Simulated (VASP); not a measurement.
A run of VASP 6.6.1 is set up as follows.

Contents of INCAR:

```
SYSTEM = ScF3
PREC = Accurate
ENCUT = 600
EDIFF = 1E-7
ISMEAR = 0
SIGMA = 0.03
LREAL = .False.
LASPH = .True.
NELM = 80
ALGO = Normal
ISIF = 3
LWAVE = .False.
LCHARG = .False.
IBRION = 2
NSW = 90
EDIFFG = -0.005
```

File KPOINTS:

```
Automatic mesh
0
Gamma
  8 8 8
  0 0 0
```

File POSCAR:

```
ScF3                                    
1.0
    3.9803254373     -0.0000000000     -0.0000000000
   -0.0000000000      3.9803254373     -0.0000000000
    0.0000000000      0.0000000000      3.9803254373
  Sc              F             
     1     3
Direct
     0.0000000000000000    0.0000000000000000    0.0000000000000000
     0.5000000000000000    0.0000000000000000    0.0000000000000000
     0.0000000000000000    0.5000000000000000    0.0000000000000000
     0.0000000000000000    0.0000000000000000    0.5000000000000000
```

Potentials or basis: VASP PAW LDA potentials, release 64 (Sc_sv, F).

Command:

```sh
$ cat potpaw_LDA.64/Sc_sv/POTCAR potpaw_LDA.64/F/POTCAR > POTCAR
$ mpirun -np 1 vasp_std > vasp.out
```

(1) Predict the band gap on the k mesh.

Results:

(1) 6.31 eV, indirect (least direct gap 6.84 eV).

Caveat: the relaxation stopped at its first step, so nothing moved.

Cost: the LDA cell relaxation behind this (4 atoms in its input) took 19 s (wall time) on one MPI rank of Intel Xeon 6975P-C (Granite Rapids). The host was shared, so the time is rough.
